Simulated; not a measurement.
**Bands of HgPd**

```xyz
2
Lattice="3.0614 0.0000 0.0000 0.0000 3.0614 0.0000 0.0000 0.0000 3.7748" Properties=species:S:1:pos:R:3 pbc="T T T"
Hg    0.0000    0.0000    0.0000
Pd    1.5307    1.5307    1.8874
```

Atom numbers follow the list: Hg1, Pd2.

The cell is the one relaxed in the Materials Project (mp-2685), not relaxed further here; entries there can be hypothetical.

Spin polarisation is left out, and whether a magnetic state lies lower isn't shown here.

No spin–orbit coupling, which matters for the heavy atoms here.

These are results of DFT, r2SCAN, all-electron LAPW, scalar-relativistic, not measurements.

Numerical set-up: a Γ-centred 12×12×10 k mesh, Fermi–Dirac smearing of 0.08 eV, basis error target 0.5 meV/atom, no spin polarisation.

Points in fractions of the reciprocal vectors of this cell: Γ (0, 0, 0), X (0, 0.5, 0), M (0.5, 0.5, 0), Z (0, 0, 0.5), R (0, 0.5, 0.5), A (0.5, 0.5, 0.5). The path joins them by straight lines in the order Γ–X–M–Γ–Z–R–A–Z–X; legs that retrace an earlier one aren't tabulated. Energies are in eV from the Fermi level.

Problem. Metal or insulator at this level of theory?

Solution. No gap opens: metallic or semimetallic.

Problem. Tabulate bands 32 to 39, counted from the lowest band of the run, along the path.

Solution. 
```json
{"k (1/Å)": "0.00", "point": "Γ", "band 32": "-3.40", "band 33": "-2.86", "band 34": "-1.64", "band 35": "-1.64", "band 36": "-1.50", "band 37": "2.71", "band 38": "8.26", "band 39": "8.43"}
{"k (1/Å)": "0.15", "point": "", "band 32": "-3.37", "band 33": "-2.86", "band 34": "-1.80", "band 35": "-1.66", "band 36": "-1.56", "band 37": "3.00", "band 38": "7.31", "band 39": "8.63"}
{"k (1/Å)": "0.29", "point": "", "band 32": "-3.32", "band 33": "-2.82", "band 34": "-2.17", "band 35": "-1.72", "band 36": "-1.71", "band 37": "3.77", "band 38": "5.81", "band 39": "8.90"}
{"k (1/Å)": "0.44", "point": "", "band 32": "-3.30", "band 33": "-2.73", "band 34": "-2.59", "band 35": "-1.93", "band 36": "-1.79", "band 37": "4.14", "band 38": "4.83", "band 39": "8.95"}
{"k (1/Å)": "0.59", "point": "", "band 32": "-3.34", "band 33": "-2.97", "band 34": "-2.62", "band 35": "-2.15", "band 36": "-1.87", "band 37": "2.54", "band 38": "6.09", "band 39": "9.03"}
{"k (1/Å)": "0.73", "point": "", "band 32": "-3.41", "band 33": "-3.26", "band 34": "-2.68", "band 35": "-2.33", "band 36": "-1.95", "band 37": "1.22", "band 38": "7.49", "band 39": "9.24"}
{"k (1/Å)": "0.88", "point": "", "band 32": "-3.48", "band 33": "-3.44", "band 34": "-3.15", "band 35": "-2.45", "band 36": "-2.01", "band 37": "0.42", "band 38": "8.94", "band 39": "9.64"}
{"k (1/Å)": "1.03", "point": "X", "band 32": "-3.80", "band 33": "-3.50", "band 34": "-3.45", "band 35": "-2.50", "band 36": "-2.03", "band 37": "0.18", "band 38": "9.99", "band 39": "10.05"}
{"k (1/Å)": "1.17", "point": "", "band 32": "-3.86", "band 33": "-3.39", "band 34": "-3.36", "band 35": "-2.39", "band 36": "-2.02", "band 37": "0.19", "band 38": "9.95", "band 39": "10.07"}
{"k (1/Å)": "1.32", "point": "", "band 32": "-3.99", "band 33": "-3.12", "band 34": "-3.11", "band 35": "-2.10", "band 36": "-1.99", "band 37": "0.22", "band 38": "9.66", "band 39": "10.12"}
{"k (1/Å)": "1.47", "point": "", "band 32": "-3.54", "band 33": "-2.77", "band 34": "-2.76", "band 35": "-1.96", "band 36": "-1.73", "band 37": "0.26", "band 38": "8.49", "band 39": "10.15"}
{"k (1/Å)": "1.61", "point": "", "band 32": "-2.83", "band 33": "-2.40", "band 34": "-2.37", "band 35": "-1.91", "band 36": "-1.28", "band 37": "0.29", "band 38": "6.76", "band 39": "8.91"}
{"k (1/Å)": "1.76", "point": "", "band 32": "-2.26", "band 33": "-2.11", "band 34": "-1.88", "band 35": "-1.85", "band 36": "-0.75", "band 37": "0.30", "band 38": "5.04", "band 39": "7.70"}
{"k (1/Å)": "1.91", "point": "", "band 32": "-1.98", "band 33": "-1.91", "band 34": "-1.85", "band 35": "-1.23", "band 36": "-0.17", "band 37": "0.24", "band 38": "3.62", "band 39": "6.81"}
{"k (1/Å)": "2.05", "point": "M", "band 32": "-1.90", "band 33": "-1.84", "band 34": "-1.84", "band 35": "-0.93", "band 36": "0.18", "band 37": "0.18", "band 38": "2.97", "band 39": "6.47"}
{"k (1/Å)": "2.26", "point": "", "band 32": "-2.07", "band 33": "-1.99", "band 34": "-1.84", "band 35": "-1.36", "band 36": "-0.87", "band 37": "0.88", "band 38": "3.82", "band 39": "7.23"}
{"k (1/Å)": "2.47", "point": "", "band 32": "-2.54", "band 33": "-2.35", "band 34": "-1.93", "band 35": "-1.85", "band 36": "-1.82", "band 37": "2.18", "band 38": "4.47", "band 39": "9.29"}
{"k (1/Å)": "2.67", "point": "", "band 32": "-2.69", "band 33": "-2.68", "band 34": "-2.43", "band 35": "-2.26", "band 36": "-1.79", "band 37": "3.72", "band 38": "4.83", "band 39": "7.80"}
{"k (1/Å)": "2.88", "point": "", "band 32": "-2.84", "band 33": "-2.76", "band 34": "-2.71", "band 35": "-2.27", "band 36": "-1.75", "band 37": "5.30", "band 38": "5.34", "band 39": "6.14"}
{"k (1/Å)": "3.09", "point": "", "band 32": "-3.15", "band 33": "-2.81", "band 34": "-2.47", "band 35": "-1.93", "band 36": "-1.70", "band 37": "4.55", "band 38": "6.08", "band 39": "6.84"}
{"k (1/Å)": "3.30", "point": "", "band 32": "-3.34", "band 33": "-2.85", "band 34": "-1.94", "band 35": "-1.66", "band 36": "-1.62", "band 37": "3.26", "band 38": "7.18", "band 39": "7.99"}
{"k (1/Å)": "3.50", "point": "Γ", "band 32": "-3.40", "band 33": "-2.86", "band 34": "-1.64", "band 35": "-1.64", "band 36": "-1.50", "band 37": "2.71", "band 38": "8.26", "band 39": "8.43"}
{"k (1/Å)": "3.62", "point": "", "band 32": "-3.42", "band 33": "-2.88", "band 34": "-1.68", "band 35": "-1.68", "band 36": "-1.50", "band 37": "2.25", "band 38": "8.57", "band 39": "8.57"}
{"k (1/Å)": "3.74", "point": "", "band 32": "-3.47", "band 33": "-2.96", "band 34": "-1.80", "band 35": "-1.80", "band 36": "-1.52", "band 37": "1.23", "band 38": "8.97", "band 39": "8.97"}
{"k (1/Å)": "3.86", "point": "", "band 32": "-3.55", "band 33": "-3.11", "band 34": "-1.96", "band 35": "-1.96", "band 36": "-1.55", "band 37": "0.09", "band 38": "9.59", "band 39": "9.59"}
{"k (1/Å)": "3.98", "point": "", "band 32": "-3.63", "band 33": "-3.42", "band 34": "-2.13", "band 35": "-2.13", "band 36": "-1.59", "band 37": "-0.89", "band 38": "10.40", "band 39": "10.40"}
{"k (1/Å)": "4.10", "point": "", "band 32": "-3.98", "band 33": "-3.71", "band 34": "-2.28", "band 35": "-2.28", "band 36": "-1.62", "band 37": "-1.55", "band 38": "11.33", "band 39": "11.33"}
{"k (1/Å)": "4.22", "point": "", "band 32": "-4.73", "band 33": "-3.76", "band 34": "-2.38", "band 35": "-2.38", "band 36": "-1.87", "band 37": "-1.64", "band 38": "12.29", "band 39": "12.29"}
{"k (1/Å)": "4.34", "point": "Z", "band 32": "-5.27", "band 33": "-3.78", "band 34": "-2.41", "band 35": "-2.41", "band 36": "-1.96", "band 37": "-1.64", "band 38": "12.85", "band 39": "12.85"}
{"k (1/Å)": "4.48", "point": "", "band 32": "-5.10", "band 33": "-3.71", "band 34": "-2.37", "band 35": "-2.37", "band 36": "-1.92", "band 37": "-1.65", "band 38": "11.41", "band 39": "12.94"}
{"k (1/Å)": "4.63", "point": "", "band 32": "-4.67", "band 33": "-3.53", "band 34": "-2.25", "band 35": "-2.24", "band 36": "-1.80", "band 37": "-1.69", "band 38": "9.34", "band 39": "11.28"}
{"k (1/Å)": "4.78", "point": "", "band 32": "-4.11", "band 33": "-3.26", "band 34": "-2.08", "band 35": "-2.07", "band 36": "-1.73", "band 37": "-1.61", "band 38": "7.29", "band 39": "9.41"}
{"k (1/Å)": "4.92", "point": "", "band 32": "-3.57", "band 33": "-2.85", "band 34": "-1.90", "band 35": "-1.87", "band 36": "-1.77", "band 37": "-1.37", "band 38": "5.35", "band 39": "7.66"}
{"k (1/Å)": "5.07", "point": "", "band 32": "-3.26", "band 33": "-2.23", "band 34": "-1.81", "band 35": "-1.76", "band 36": "-1.64", "band 37": "-1.09", "band 38": "3.63", "band 39": "6.12"}
{"k (1/Å)": "5.22", "point": "", "band 32": "-3.12", "band 33": "-1.84", "band 34": "-1.68", "band 35": "-1.66", "band 36": "-1.40", "band 37": "-0.79", "band 38": "2.30", "band 39": "4.95"}
{"k (1/Å)": "5.36", "point": "R", "band 32": "-3.07", "band 33": "-1.84", "band 34": "-1.63", "band 35": "-1.49", "band 36": "-1.26", "band 37": "-0.60", "band 38": "1.74", "band 39": "4.48"}
{"k (1/Å)": "5.51", "point": "", "band 32": "-3.00", "band 33": "-2.22", "band 34": "-2.16", "band 35": "-1.49", "band 36": "-0.61", "band 37": "-0.11", "band 38": "1.72", "band 39": "4.48"}
{"k (1/Å)": "5.66", "point": "", "band 32": "-2.81", "band 33": "-2.79", "band 34": "-2.72", "band 35": "-1.49", "band 36": "0.31", "band 37": "0.82", "band 38": "1.65", "band 39": "4.52"}
{"k (1/Å)": "5.80", "point": "", "band 32": "-3.33", "band 33": "-3.18", "band 34": "-2.47", "band 35": "-1.47", "band 36": "1.34", "band 37": "1.55", "band 38": "1.90", "band 39": "4.62"}
{"k (1/Å)": "5.95", "point": "", "band 32": "-3.74", "band 33": "-3.54", "band 34": "-2.13", "band 35": "-1.40", "band 36": "1.47", "band 37": "2.47", "band 38": "3.09", "band 39": "4.83"}
{"k (1/Å)": "6.10", "point": "", "band 32": "-4.04", "band 33": "-3.80", "band 34": "-1.91", "band 35": "-1.23", "band 36": "1.42", "band 37": "3.65", "band 38": "4.35", "band 39": "5.23"}
{"k (1/Å)": "6.24", "point": "", "band 32": "-4.08", "band 33": "-3.96", "band 34": "-1.82", "band 35": "-1.02", "band 36": "1.43", "band 37": "4.79", "band 38": "5.65", "band 39": "5.87"}
{"k (1/Å)": "6.39", "point": "A", "band 32": "-4.01", "band 33": "-4.01", "band 34": "-1.80", "band 35": "-0.93", "band 36": "1.45", "band 37": "5.44", "band 38": "5.44", "band 39": "6.61"}
{"k (1/Å)": "6.60", "point": "", "band 32": "-4.17", "band 33": "-3.82", "band 34": "-1.84", "band 35": "-1.11", "band 36": "1.36", "band 37": "4.55", "band 38": "4.90", "band 39": "5.67"}
{"k (1/Å)": "6.80", "point": "", "band 32": "-3.87", "band 33": "-3.42", "band 34": "-1.95", "band 35": "-1.58", "band 36": "0.85", "band 37": "2.44", "band 38": "4.89", "band 39": "6.37"}
{"k (1/Å)": "7.01", "point": "", "band 32": "-3.58", "band 33": "-3.05", "band 34": "-2.17", "band 35": "-2.15", "band 36": "0.00", "band 37": "0.70", "band 38": "5.77", "band 39": "7.47"}
{"k (1/Å)": "7.22", "point": "", "band 32": "-3.66", "band 33": "-2.77", "band 34": "-2.75", "band 35": "-2.21", "band 36": "-0.88", "band 37": "-0.54", "band 38": "7.20", "band 39": "8.86"}
{"k (1/Å)": "7.42", "point": "", "band 32": "-4.27", "band 33": "-3.29", "band 34": "-2.56", "band 35": "-2.03", "band 36": "-1.65", "band 37": "-1.30", "band 38": "9.00", "band 39": "10.44"}
{"k (1/Å)": "7.63", "point": "", "band 32": "-4.95", "band 33": "-3.65", "band 34": "-2.45", "band 35": "-2.20", "band 36": "-1.91", "band 37": "-1.63", "band 38": "11.10", "band 39": "11.99"}
{"k (1/Å)": "7.84", "point": "Z", "band 32": "-5.27", "band 33": "-3.78", "band 34": "-2.41", "band 35": "-2.41", "band 36": "-1.96", "band 37": "-1.64", "band 38": "12.85", "band 39": "12.85"}
{"k (1/Å)": "8.03", "point": "", "band 32": "-4.64", "band 33": "-3.69", "band 34": "-2.37", "band 35": "-2.34", "band 36": "-1.78", "band 37": "-1.65", "band 38": "11.01", "band 39": "12.39"}
{"k (1/Å)": "8.22", "point": "", "band 32": "-3.87", "band 33": "-3.47", "band 34": "-2.44", "band 35": "-2.19", "band 36": "-1.65", "band 37": "-0.95", "band 38": "8.32", "band 39": "11.78"}
{"k (1/Å)": "8.41", "point": "", "band 32": "-3.51", "band 33": "-3.10", "band 34": "-2.62", "band 35": "-2.12", "band 36": "-1.65", "band 37": "0.61", "band 38": "5.68", "band 39": "11.51"}
{"k (1/Å)": "8.59", "point": "", "band 32": "-3.44", "band 33": "-3.00", "band 34": "-2.58", "band 35": "-2.17", "band 36": "-1.72", "band 37": "2.55", "band 38": "3.43", "band 39": "10.90"}
{"k (1/Å)": "8.78", "point": "", "band 32": "-3.49", "band 33": "-3.22", "band 34": "-2.50", "band 35": "-2.28", "band 36": "-1.86", "band 37": "1.42", "band 38": "5.08", "band 39": "10.56"}
{"k (1/Å)": "8.97", "point": "", "band 32": "-3.61", "band 33": "-3.39", "band 34": "-2.98", "band 35": "-2.43", "band 36": "-1.99", "band 37": "0.42", "band 38": "7.65", "band 39": "10.49"}
{"k (1/Å)": "9.16", "point": "X", "band 32": "-3.80", "band 33": "-3.50", "band 34": "-3.45", "band 35": "-2.50", "band 36": "-2.03", "band 37": "0.18", "band 38": "9.99", "band 39": "10.05"}
```

Time and hardware: the run behind this (2 atoms in its input) took 69 s of wall time on one thread of Intel Xeon 6975P-C (Granite Rapids). Command: `dft run input.yaml --threads 1 --pin off --max-ram 2048MiB --backend cpu --events-out ev --progress --plain --runs-dir out`. The host was shared, so the time is rough. The program was a development build.
